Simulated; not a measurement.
# Pd: equation of state with PBEsol

Crystal: Pd.

```
CELL_PARAMETERS angstrom
-1.57228 1.57228 1.57228
1.57228 -1.57228 1.57228
1.57228 1.57228 -1.57228
ATOMIC_POSITIONS crystal
Pd 0.00000 0.00000 0.00000
```

This isn't the form of Pd at room conditions, which is fcc.

```
Program             : unnamed code
Task                : equation of state
Functional          : PBEsol
Potentials or basis : built-in PAW
Cutoff              : 420 eV
Density cutoff      : 1680 eV
k mesh              : 12 × 12 × 12
Occupations         : fermi-dirac, width 0.05 eV
Spin                : no spin polarisation
```

| Property | Result |
| --- | --- |
| Equilibrium volume | 14.66 Å³/atom (rough: see the caveat) |
| Bulk modulus | 200 GPa (rough) |

Energy against volume, from the lowest point:
| volume (Å³/atom) | energy (meV/atom) |
| --- | --- |
| 14.614 | 0.00 |
| 14.925 | 2.80 |
| 15.236 | 12.90 |
| 15.547 | 29.38 |
| 15.858 | 51.41 |
| 16.169 | 78.25 |
| 16.480 | 109.26 |

All runs of the series together: 24 s on 2 threads of Intel(R) Xeon(R) Processor @ 2.50GHz (Skylake/Cascade Lake), with other jobs on the host.

Caveat: the minimum lies near or beyond the end of the volumes run.
